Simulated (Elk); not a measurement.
The cell comes from COD entry 1523307, which wasn't checked; take it as a given geometry.

A run on MnPt: DFT, AM05, all-electron APW+lo, Dirac cores, scalar-relativistic bands (Elk 11.2.3 with local patches). The input:

```
tasks
  0
  110
  115
  15

xctype
  30

rgkmax
  8.0

gmaxvr
  16.0

lmaxapw
  10

lmaxo
  7

lmaxi
  3

nrmtscf
  2.0

nempty
  8

epspot
  1e-06

epsengy
  1e-05

maxscl
  120

hmaxvr
  6.0

lradstp
  4

swidth
  0.003

reducebf
  0.5

spinpol
  .true.

tforce
  .true.

sppath
  './'

avec
  5.34792493269 0.00000000000 0.00000000000
  0.00000000000 5.34792493269 0.00000000000
  0.00000000000 0.00000000000 6.91639761613

atoms
  2
  'Mn.in'
  1
  0.000000000000 0.000000000000 0.000000000000   0.000 0.000 -0.500
  'Pt.in'
  1
  0.500000000000 0.500000000000 0.500000000000   0.000 0.000 0.000

ngridk
  12 12 9
```

Sphere radii set in the species files: Mn 2.11, Pt 2.46 bohr.

Messages:

```
Error(init0): requested spin-polarised run with spin-unpolarised
 exchange-correlation functional
```

Q: Did this run give a result to trust?

A: No result was made: Error(init0): requested spin-polarised run with spin-unpolarised exchange-correlation functional.

Timing: the Elk run behind this (2 atoms in its input) lasted 0.02 s of wall time on one thread of Arm Neoverse N1. Launch command: `OMP_NUM_THREADS=1 elk`. The host was shared, so the time is rough.
